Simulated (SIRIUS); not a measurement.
LaBi:

```
CELL_PARAMETERS angstrom
0.00000 3.28250 3.28250
3.28250 0.00000 3.28250
3.28250 3.28250 0.00000
ATOMIC_POSITIONS crystal
Bi 0.50000 0.50000 0.50000
La 0.00000 0.00000 0.00000
```

```yaml
Program: SIRIUS 7.12.0
Task: single point
Functional: PBE
Potentials_or_basis: all-electron FP-LAPW
Cutoff: 168 eV
Basis: apw+lo standard
k_mesh: 7 × 7 × 7
Occupations: fermi-dirac, width 0.05 eV
Spin: no spin polarisation
```

On this cell: largest force zero by symmetry; band gap on the k mesh none (metal or under the smearing width).

The same run follows on a disturbed copy (atoms moved at random):

```
CELL_PARAMETERS angstrom
0.00000 3.28250 3.28250
3.28250 0.00000 3.28250
3.28250 3.28250 0.00000
ATOMIC_POSITIONS crystal
Bi 0.49889 0.50429 0.47863
La 0.00438 0.00428 0.99654
```

What does the disturbed cell give?

The energy (extrapolated to zero smearing) moves by +9.0 meV/atom; largest force 0.369 eV/Å; band gap on the k mesh none (metal or under the smearing width).

Forces in eV/Å, atoms in the order of the input:
```
Bi   0.220  0.289  0.067
La  -0.220 -0.288 -0.067
```

Caveats: spin-orbit coupling is left out, which moves the levels of the heavy elements.

Cost: of two timed runs behind this (PBE single point; inputs of 2 atoms), the shorter took 72 s of wall time and the longer 3.7 min, on one thread of AMD EPYC 9R45 (Zen 5). The hosts were shared, so the times are rough.
